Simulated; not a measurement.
O:

```xyz
2
Lattice="2.8514 -1.6624 0.0000 2.8514 1.6624 0.0000 -2.3945 0.0000 3.6471" Properties=species:S:1:pos:R:3 pbc="T T T"
O     3.5357    0.0000    3.0797
O    -0.2274    0.0000    0.5674
```

- Program: an electronic-structure code
- Task: relaxation of cell and atoms
- Functional: LDA
- Potentials or basis: all-electron LAPW, scalar-relativistic
- Basis error allowed: 0.001 eV/atom
- k mesh: 10 × 10 × 7
- Occupations: fermi-dirac, width 0.05 eV
- Spin: no spin polarisation

At the start: volume 17.29 Å³/atom.

Problem. How do energy, volume and symmetry change on relaxing?

Solution. Over 21 steps the energy falls by 537.8 meV/atom and the volume is 9.35 Å³/atom (-45.9 %); space group R-3m (No. 166, to 0.05 Å).

Step by step:
```csv
step,energy change (eV),largest force (eV/Å),volume (Å³)
1,0.0000,1.2948,34.58
2,-0.1642,1.5891,31.14
3,-0.3473,1.7300,27.70
4,-0.4445,2.0719,24.69
5,-0.6371,0.7750,21.91
6,-0.8217,1.1555,19.48
7,-0.9531,0.8300,17.37
8,-1.0319,1.2270,17.64
9,-1.0609,1.0187,18.31
10,-1.0704,0.0771,18.54
11,-1.0707,0.0360,18.58
12,-1.0708,0.0065,18.61
13,-1.0709,0.0108,18.59
14,-1.0709,0.0090,18.57
15,-1.0709,0.0004,18.57
16,-1.0751,0.0095,18.57
17,-1.0754,0.0026,18.70
18,-1.0755,0.0052,18.70
19,-1.0755,0.0282,18.69
20,-1.0755,0.0022,18.69
21,-1.0756,0.0022,18.69
```

Final structure:
```
CELL_PARAMETERS angstrom
2.06942 -1.19517 0.10781
2.06942 1.19517 0.10781
-1.59992 0.00000 3.69563
ATOMIC_POSITIONS crystal
O 0.94618 0.94618 0.84127
O 0.05382 0.05382 0.15873
```

Caveat: the volume moved by over 15 %; spin is off for a triplet molecule.

Run time: the LDA cell relaxation behind this (2 atoms in its input) needed 15 min of wall time on one thread of Arm Neoverse V2, with a peak memory of 2.4 GiB. Launch command: `dft run input.yaml --threads 1 --pin off --max-ram 3072MiB --backend cpu --events-out ev --progress --plain --runs-dir out`. The host was shared, and the program was a development build.
